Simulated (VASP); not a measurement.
# LiCl: on-the-fly training of a machine-learned force field

LiCl, P6_3mc (no. 186), 16 atoms in the cell. PBE, machine-learned force field (on-the-fly training); PAW potentials Cl, Li (PBE set).

Atoms in the training cell: 16; Temperature the field is meant for (K): 300; Ensemble of the training: NVT, Langevin, temperature ramp.

## Input

INCAR:
```
SYSTEM = LiCl
ALGO = Normal
EDIFF = 1E-6
ENCUT = 340
GGA = PE
IBRION = 0
ISIF = 2
ISMEAR = 0
ISYM = 0
KPAR = 4
LANGEVIN_GAMMA = 10 10
LASPH = .TRUE.
LCHARG = .FALSE.
LREAL = Auto
LWAVE = .FALSE.
MDALGO = 3
ML_LMLFF = .TRUE.
ML_MB = 1200
ML_MCONF = 600
ML_MODE = train
NELM = 80
NELMIN = 4
NSW = 3000
NWRITE = 0
POTIM = 1.5
PREC = Normal
RANDOM_SEED = 845702 0 0
SIGMA = 0.05
TEBEG = 150
TEEND = 390
```

KPOINTS:
```
k-points
0
Gamma
  2 2 2
```

POSCAR:
```
LiCl
1.0
    7.849764416600      0.000000000000      0.000000000000
   -3.924882208400      6.798095398600      0.000000000000
    0.000000000000      0.000000000000      6.357161000000
Cl Li
8 8
Direct
    0.154692673256      0.321644538954      0.996639919470
    0.174893731506      0.843360081769      1.000019428230
    0.658979247690      0.326406860828      1.006050793848
    0.680365927524      0.835740791017      0.987343627852
    0.333069678963      0.180788437436      0.500898840041
    0.319724337506      0.665927963879      0.488005269336
    0.826369773687      0.162359526485      0.492251623347
    0.837284706257      0.666109869719      0.493420844453
    0.173459902404      0.340657637562      0.360509857380
    0.160376300523      0.824677255791      0.374382730632
    0.656902247736      0.333515946848      0.375659427734
    0.659715948035      0.824084332522      0.372277686204
    0.319011178466      0.154705592210      0.878138567150
    0.330018488680      0.676995701713      0.882780279922
    0.819263843524      0.169068476402      0.865618805326
    0.833778555649      0.667051762631      0.857249851065
```

Commands:
```
cat potpaw_PBE.64/Cl/POTCAR potpaw_PBE.64/Li/POTCAR > POTCAR
# POSCAR: the crystal's sites, moved at random by about 0.06 A along each axis
mpirun -np 4 vasp_std > vasp.out
cp ML_ABN ../ML_AB.train
```

## Result

- MD steps with a DFT calculation: 151
- MD steps: 3000
- Force error on the training data while learning (meV/Å): 3.6
- Energy error on the training data while learning (meV/atom): 0.066
- Last threshold of the force error (eV/Å): 0.0036

Errors on the training data as learning went on:

| MD step | Energy (meV/atom) | Forces (meV/Å) | Stress (kbar) |
|---|---|---|---|
| 1 | 9.900 | 21.1 | 81.74 |
| 5 | 0.002 | 6.8 | 0.01 |
| 11 | 0.015 | 6.3 | 0.03 |
| 29 | 0.015 | 3.5 | 0.05 |
| 127 | 0.033 | 3.4 | 0.05 |
| 453 | 0.042 | 3.2 | 0.04 |
| 819 | 0.045 | 3.1 | 0.05 |
| 1252 | 0.051 | 3.2 | 0.05 |
| 1681 | 0.057 | 3.3 | 0.05 |
| 1953 | 0.057 | 3.3 | 0.06 |
| 1981 | 0.058 | 3.4 | 0.06 |
| 2010 | 0.056 | 3.4 | 0.06 |
| 2789 | 0.065 | 3.5 | 0.07 |
| 2957 | 0.066 | 3.6 | 0.06 |

DFT calculations in each fifth of the run: 46, 29, 30, 29, 17.

ML_LOGFILE:
```
ML_LOGFILE 0.2.5

* MEMORY INFORMATION ********************

Estimated memory consumption for ML force field generation (MB):

Persistent allocations for force field  :    259.1
|
|-- CMAT for basis  :     49.7
|-- SINV for basis  :     12.5
|-- FMAT for basis  :    167.0
|-- DESC for basis  :      5.8
|-- DESC product matrix  :      6.4

Persistent allocations for ab initio data     :      1.0
|
|-- Ab initio data  :      0.9
|-- Ab initio data (new)  :      0.0

Temporary allocations for sparsification  :     86.8
|
|-- SVD matrices  :     86.7

Other temporary allocations  :     39.2
|
|-- Descriptors  :      6.4
|-- Regression  :     28.6
|-- Prediction  :      4.2

Total memory consumption  :    398.3

********************

* MACHINE LEARNING SETTINGS ********************

General settings
------------------------------------------------------------
Machine learning operation mode in strings (supertag)  :         train (I) ML_MODE
Machine learning operation mode  :             0     ML_ISTART
Machine learning force field type  :        kernel     ML_TYPE
Controls the verbosity of the output at each MD step when machine learning is used  :             1     ML_OUTPUT_MODE
[... 444 lines left out ...]

Program part                                         system clock (sec)       cpu time (sec)
---------------------------------------------------|--------------------|-------------------
Setup (file I/O, parameters,...)                   |              0.393 |              0.330
Descriptor and design matrix                       |             44.828 |             43.964
Sparsification of configurations                   |              4.116 |              4.003
Regression                                         |              6.423 |              6.235
Prediction                                         |             87.907 |             85.284
---------------------------------------------------|--------------------|-------------------
TOTAL                                              |            143.667 |            139.816

********************
```

Limits: this is another structure than the stable one of the compound; these errors are on the data that the field was fitted to, not on fresh structures.

VASP 6.6.1 took 1879 s on 4 cores (Intel Xeon Platinum 8259CL @ 2.50GHz (Skylake/Cascade Lake)), a shared host.
